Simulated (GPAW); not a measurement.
CrAgS2: single point with LDA

The system is CrAgS2.

```xyz
4
Lattice="1.7487 1.0096 6.8270 -1.7487 1.0096 6.8270 0.0000 -2.0192 6.8270" Properties=species:S:1:pos:R:3 pbc="T T T"
Ag    0.0000    0.0000   17.2860
Cr    0.0000    0.0000    0.0000
S     0.0000    0.0000    5.4459
S     0.0000    0.0000   14.9245
```

```yaml
Program: GPAW 26.7.0
Task: single point
Functional: LDA
Potentials_or_basis: the program's PAW data sets (release 1.2.1) made for this functional
Cutoff: 450 eV
Basis: pw
k_mesh: 7 × 7 × 7
Occupations: fermi-dirac, width 0.05 eV
Spin: collinear spin, ferromagnetic start
Starting_moments: "[0.0, 4.0, 0.0, 0.0] μB"
```

```
Pressure               : -7.4 GPa
Largest force          : 0.614 eV/Å
Band gap on the k mesh : 0.43 eV, indirect (least direct gap 0.72 eV)
Net moment             : 3.00 μB per cell
Site moments           : Ag +0.02; Cr +2.70; S -0.02, -0.06 μB
```

Forces on the atoms (eV/Å):
```
Ag   0.000  0.000  0.424
Cr   0.000  0.000 -0.080
S    0.000  0.000  0.269
S    0.000  0.000 -0.614
```

Stress tensor (GPa, compression positive):
```
-6.76  0.00  0.00
 0.00 -6.76  0.00
 0.00  0.00 -8.73
```

Levels at points of the mesh, in eV from the valence-band top:
Spin up:
```tsv
k point	band 16	band 17	band 18	band 19	band 20	band 21	band 22	band 23
(0.00, 0.00, 0.00)	-1.27	-1.12	-0.20	-0.20	1.87	2.10	2.10	5.47
```
Spin down:
| k point | band 13 | band 14 | band 15 | band 16 | band 17 | band 18 | band 19 | band 20 |
| --- | --- | --- | --- | --- | --- | --- | --- | --- |
| (0.00, 0.00, 0.00) | -2.68 | -1.41 | -0.16 | -0.16 | 0.81 | 1.07 | 1.07 | 2.36 |

Wall time 5.7 min on 1 thread of Arm Neoverse V2, on a shared host, peak memory 0.32 GiB.

Caveat: the cutoff is short for stress and forces, so pressures can be off by a GPa or more; an odd mesh through Γ misses points on the zone boundary, where band edges often lie; a cell with one magnetic atom can't hold antiferromagnetic order, which such compounds often take; the program warned that so skewed a cell can give wrong results. A hybrid or GW would open this gap; LDA tends to underestimate it.
